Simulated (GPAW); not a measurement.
Wanted: an ASE script for a GPAW 26.7.0 run.

```
Task                      : band structure
Functional                : PBE
Potentials or basis       : GPAW PAW data sets (gpaw-data 1.2.1)
Cutoff                    : 800 eV
Basis                     : pw
k mesh                    : 7 × 7 × 7
Occupations               : fermi-dirac, width 0.05 eV
Spin                      : spin-orbit coupling, no magnetisation
Maxiter                   : 150
Band path                 : GXWKGLUWLK,UX
Band points               : 60
spin axis theta (degrees) : 90
spin axis phi (degrees)   : 0
Soc after scf             : second variation
```

TaC:

```
Ta C
1.0
     0.00000    2.22300    2.22300
     2.22300    0.00000    2.22300
     2.22300    2.22300    0.00000
Ta C
1 1
Direct
  0.00000 0.00000 0.00000
  0.50000 0.50000 0.50000
```

These files were run (other wordings do the same):

run.py

```python
import numpy as np
from ase import Atoms
from ase.dft.bandgap import bandgap
from ase.io import write
from ase.units import Bohr, GPa
from gpaw import GPAW, PW
from gpaw.elf import elf_from_dft_calculation
from gpaw.spinorbit import soc_eigenstates

atoms = Atoms(['Ta', 'C'],
              cell=[[0.0, 2.223, 2.223],
                    [2.223, 0.0, 2.223],
                    [2.223, 2.223, 0.0]],
              scaled_positions=[[0.0, 0.0, 0.0],
                                [0.5, 0.5, 0.5]],
              pbc=True)

calc = GPAW(mode=PW(800),
            xc='PBE',
            kpts={'size': (7, 7, 7), 'gamma': True},
            occupations={'name': 'fermi-dirac', 'width': 0.05},
            nbands=19,
            convergence={'density': 1e-05, 'energy': 1e-05},
            maxiter=150,
            txt='gpaw.txt')
atoms.calc = calc
energy = atoms.get_potential_energy()
forces = atoms.get_forces()
stress = atoms.get_stress()
calc.write('gs.gpw')
write('result.traj', atoms)
print(f'Energy: {energy:.6f} eV')
print('Forces (eV/A):')
print(forces.round(4))
print('Stress (GPa):', (stress / GPa).round(3))
print('Fermi level:', round(calc.get_fermi_level(), 4), 'eV')
print(f'Gap: {bandgap(calc)[0]:.4f} eV, direct: {bandgap(calc, direct=True)[0]:.4f} eV')

# fields on the real-space grid
write('density.cube', atoms, data=calc.get_pseudo_density() * Bohr**3)
write('potential.cube', atoms, data=calc.get_electrostatic_potential())
write('elf.cube', atoms, data=elf_from_dft_calculation(calc).data)

path = atoms.cell.bandpath('GXWKGLUWLK,UX', npoints=60, eps=1e-4)
bs_calc = calc.fixed_density(kpts=path, symmetry='off', nbands=28,
                             convergence={'bands': 'CBM+6.0', 'eigenstates': 1e-6}, txt='bands.txt')
bs = bs_calc.band_structure()
bs.write('bs.json')
print(f'Gap on the path: {bandgap(bs_calc)[0]:.4f} eV')

soc = soc_eigenstates(bs_calc, theta=90, phi=0)
np.savetxt('soc_bands.dat', soc.eigenvalues(), fmt='%.4f')
mesh = soc_eigenstates('gs.gpw', theta=90, phi=0)
np.savetxt('soc_mesh.dat', mesh.eigenvalues(), fmt='%.4f')
print('Fermi level with spin-orbit coupling:', round(mesh.fermi_level, 4), 'eV')
```

Potentials or basis: GPAW PAW data sets (gpaw-data 1.2.1), pw.

Launch:

```sh
$ OMP_NUM_THREADS=1 python run.py
```

It gave:

The pressure is 7.3 GPa. The band gap along the path is none (metal or under the smearing width).

Caveat: spin-orbit coupling was added after a scalar SCF, so levels and gaps hold it while energy, forces, pressure and moments don't; this program's spin-orbit splittings come out too wide for heavy elements.

It took 29 s on 1 thread of Arm Neoverse V1 (shared host), peak memory 0.24 GiB.
